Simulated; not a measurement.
## A run on Na2PH11O8

```yaml
crystal:
  lattice:
    - [7.173386, 0.0, 0.0]
    - [0.0, 6.438716, 0.0]
    - [0.0, 0.0, 9.310498]
  atoms:
    - { symbol: Na, position: [0.5, 0.502396, 0.152646] }
    - { symbol: Na, position: [0.0, 0.497604, 0.652646] }
    - { symbol: Na, position: [0.5, 0.460794, 0.728451] }
    - { symbol: Na, position: [0.0, 0.539206, 0.228451] }
    - { symbol: H, position: [0.5, 0.898285, 0.647492] }
    - { symbol: H, position: [0.0, 0.101715, 0.147492] }
    - { symbol: H, position: [0.713655, 0.217898, 0.359483] }
    - { symbol: H, position: [0.286345, 0.217898, 0.359483] }
    - { symbol: H, position: [0.786345, 0.782102, 0.859483] }
    - { symbol: H, position: [0.213655, 0.782102, 0.859483] }
    - { symbol: H, position: [0.665864, 0.45147, 0.39451] }
    - { symbol: H, position: [0.334136, 0.45147, 0.39451] }
    - { symbol: H, position: [0.834136, 0.54853, 0.89451] }
    - { symbol: H, position: [0.165864, 0.54853, 0.89451] }
    - { symbol: H, position: [0.888504, 0.81368, 0.456468] }
    - { symbol: H, position: [0.111496, 0.81368, 0.456468] }
    - { symbol: H, position: [0.611496, 0.18632, 0.956468] }
    - { symbol: H, position: [0.388504, 0.18632, 0.956468] }
    - { symbol: H, position: [0.708606, 0.851789, 0.251797] }
    - { symbol: H, position: [0.291394, 0.851789, 0.251797] }
    - { symbol: H, position: [0.791394, 0.148211, 0.751797] }
    - { symbol: H, position: [0.208606, 0.148211, 0.751797] }
    - { symbol: H, position: [0.747151, 0.866125, 0.084706] }
    - { symbol: H, position: [0.252849, 0.866125, 0.084706] }
    - { symbol: H, position: [0.752849, 0.133875, 0.584706] }
    - { symbol: H, position: [0.247151, 0.133875, 0.584706] }
    - { symbol: P, position: [0.5, 0.853134, 0.498005] }
    - { symbol: P, position: [0.0, 0.146866, 0.998005] }
    - { symbol: O, position: [0.5, 0.61554, 0.484435] }
    - { symbol: O, position: [0.0, 0.38446, 0.984435] }
    - { symbol: O, position: [0.679496, 0.955244, 0.43702] }
    - { symbol: O, position: [0.320504, 0.955244, 0.43702] }
    - { symbol: O, position: [0.820504, 0.044756, 0.93702] }
    - { symbol: O, position: [0.179496, 0.044756, 0.93702] }
    - { symbol: O, position: [0.73197, 0.361389, 0.324769] }
    - { symbol: O, position: [0.26803, 0.361389, 0.324769] }
    - { symbol: O, position: [0.76803, 0.638611, 0.824769] }
    - { symbol: O, position: [0.23197, 0.638611, 0.824769] }
    - { symbol: O, position: [0.0, 0.722403, 0.459741] }
    - { symbol: O, position: [0.5, 0.277597, 0.959741] }
    - { symbol: O, position: [0.730341, 0.767261, 0.164662] }
    - { symbol: O, position: [0.269659, 0.767261, 0.164662] }
    - { symbol: O, position: [0.769659, 0.232739, 0.664662] }
    - { symbol: O, position: [0.230341, 0.232739, 0.664662] }
kpoints:
  mp_grid: { grid: [3, 3, 3] }
scf:
  occupations: { method: fermi_dirac, width: 0.02 }
  max_iter: 75
hamiltonian:
  xc: pbe
  pseudopotentials: { kind: paw }
  hubbard: { sites: [{ species: O, l: f, u_eff: 4.0 }] }
output:
  forces: true
  stress: true
  populations: true
  efg:
    quadrupole_moments_barn: { Na: 0.104, H: 0.00285783, O: -0.02558 }
    contact_densities: true
```

```sh
dft run input.yaml --threads 1 --pin off --max-ram 2560MiB --backend cpu --events-out ev --progress --plain --runs-dir out
```

Problem. Does this calculation finish, and if not, why?

Solution. The input was rejected before any iteration. The input holds a U on a shell that isn't there. The program says:

```
Error: inconsistent input (hamiltonian.hubbard.sites[].l, hamiltonian.hubbard.sites[].shell): the file of O doesn't list 4f, and it can't be added: PBE doesn't bind the shell 4f of the free atom, whose level lies at +1.15 eV. Type an atom or ion with it (hamiltonian.pseudopotentials.projection_atoms), take another file or name another shell
```

Against a sound input the change was `hamiltonian.hubbard`: not typed → {sites: [{species: O, l: f, u_eff: 4.0}]}; `scf.max_iter`: not typed → 75.

With the sound settings the run converges and gives V_zz (10²¹ V/m²) Na1 -0.69 (η 0.91), Na3 0.49 (η 0.59), H5 1.58 (η 0.00), H7 3.38 (η 0.12), H11 3.21 (η 0.13), H15 3.15 (η 0.12), among others; a site carries the number of its first atom in the input. The lattice is static: at room temperature water may turn and average the couplings of its hydrogen.
